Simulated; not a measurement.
**Hf2N2O: how the energy converges with the cutoff**

Hf2N2O, Cc, a = 9.375 Å, b = 5.526 Å, c = 5.860 Å, β = 123.3°. The structure is a Materials Project entry; whether it is the stable form wasn't checked. The program: PBE, PAW, cutoff varied, Γ-centred 6×6×6 mesh on 10 atoms, Gaussian smearing 0.02 eV; no spin polarisation. Single points at one geometry, the cutoff alone changed; ΔE is the energy at zero smearing over the run at 850 eV (runs within 0.3 meV/atom of it are left out). The runs up to 380 eV lie under the cutoff recommended for these PAW datasets.

```
cutoff (eV)  ΔE (meV/atom)
        150       20851.27
        200        4797.46
        250        1148.78
        300         237.11
        350          48.55
        380          18.33
        420           4.45
        460           1.36
        520           0.80
        600              ?
```

**Question.** Assume ΔE falls exponentially with the cutoff, fit y = ln ΔE against x, the cutoff in eV, to the other rows, and predict the missing value.

**Answer.** y = 9.945, 8.476, 7.046, 5.469, 3.883, 2.909, 1.493, 0.307, -0.223. Means x = 336.7, y = 4.3672; Σ(Δx)² = 120200, ΣΔxΔy = -3527; the slope is their ratio. y = 14.25 − 0.02934 x, a factor of ten per 78 eV. At 600 eV this gives ΔE = 0.03 meV/atom. The run gave 0.47, a ratio of 0.06. Between neighbouring rows the decay runs from a factor of ten per 65 eV to one per 346 eV, so one exponential is only a rough guide. The fast fall gives way to a slow tail, so a fit to low cutoffs promises convergence too early.

Timing: 12 of the runs behind this (PBE single point; inputs of 10 atoms) took 11 s to 1.9 min of wall time each (median 34 s), on 2 threads of Intel Xeon at 2.7 GHz. Launch command: `dft run input.yaml --threads 2 --pin off --max-ram 5120MiB --backend cpu --events-out ev --progress --plain --runs-dir out`. The hosts were shared, and the program was a development build.
